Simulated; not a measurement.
# CuWO4: the cost of one run

Program: an electronic-structure code. Level of theory: DFT r²SCAN, scalar-relativistic, plane waves, PAW. These are calculated values, not measurements.

4 further runs of the same task are left out: 4 set aside as unsound or not needed.

## (1) The system as given

It takes space group P-1 (No. 2, triclinic). Conventional cell: a = 4.722 Å, b = 4.872 Å, c = 5.873 Å, α = 87.89°, β = 82.04°, γ = 87.01°. Cu (site symmetry 1) has 4 O at 1.93 to 1.98 Å as nearest neighbours. Around W (site symmetry 1) lie 6 O at 1.77 to 2.21 Å. Around O (site symmetry 1) lie 1 W at 1.77 Å and 1 Cu at 1.93 Å. O (site symmetry 1) has 1 Cu at 1.95 Å and 2 W at 2.00 to 2.02 Å as nearest neighbours. Around O (site symmetry 1) lie 1 W at 1.86 Å and 2 Cu at 1.96 to 1.98 Å. Around O (site symmetry 1) lie 2 W at 1.81 to 2.21 Å.

As a file:

```
Cu W O
1.0
     4.72210    0.02195    0.03018
     0.23184    4.86675    0.01797
     0.77500    0.15800    5.81903
Cu W O
2 2 8
Direct
  0.49324 0.75280 0.65488
  0.50676 0.24720 0.34512
  0.02250 0.74481 0.17217
  0.97750 0.25519 0.82783
  0.25107 0.56995 0.35062
  0.74893 0.43005 0.64938
  0.21471 0.57062 0.87960
  0.78529 0.42938 0.12040
  0.73489 0.90382 0.38074
  0.26511 0.09618 0.61926
  0.78355 0.94830 0.91060
  0.21645 0.05170 0.08940
```

This cell comes from an earlier session at r²SCAN: 11.131 Å³/atom at 0.06 GPa, on a 6×6×4 mesh.

## (2) Antiferromagnetic, in the cell as typed

File input.yaml:

```yaml
crystal:
  lattice:
    - [4.7220998405, 0.0219525171, 0.0301844654]
    - [0.2318371599, 4.8667456795, 0.0179740764]
    - [0.7749990612, 0.1579981656, 5.8190343558]
  atoms:
    - { symbol: Cu, position: [0.4932413077, 0.7528018936, 0.6548789464], spin: 1.0 }
    - { symbol: Cu, position: [0.5067586923, 0.2471981064, 0.3451210536], spin: -1.0 }
    - { symbol: W, position: [0.0224999302, 0.7448057005, 0.1721724043] }
    - { symbol: W, position: [0.9775000698, 0.2551942995, 0.8278275957] }
    - { symbol: O, position: [0.2510694727, 0.5699484058, 0.3506243229] }
    - { symbol: O, position: [0.7489305273, 0.4300515942, 0.6493756771] }
    - { symbol: O, position: [0.2147123731, 0.5706163958, 0.8795998711] }
    - { symbol: O, position: [0.7852876269, 0.4293836042, 0.1204001289] }
    - { symbol: O, position: [0.7348873869, 0.9038150636, 0.3807430557] }
    - { symbol: O, position: [0.2651126131, 0.0961849364, 0.6192569443] }
    - { symbol: O, position: [0.7835490389, 0.9482992417, 0.9105970899] }
    - { symbol: O, position: [0.2164509611, 0.0517007583, 0.0894029101] }
basis:
  ecutwfc: 500
  ecutrho_ratio: 4
kpoints:
  mp_grid: { grid: [6, 6, 4] }
hamiltonian:
  xc: r2scan
scf:
  occupations: { method: gaussian, width: 0.05 }
  lower_state_search: "off"
output:
  forces: true
  stress: true
  eigenvalues: true
  populations: true
magnetization:
  spin_polarized: true
```

On the command line:

```
$ dft run input.yaml --threads 8 --pin off --max-ram 22528MiB --backend cpu --events-out ev --progress --plain --runs-dir out
```

Q: Estimate wall time and peak memory on 8 threads of Arm Neoverse V1, shared host.

About 93 s, with a peak of 1.8 GiB.
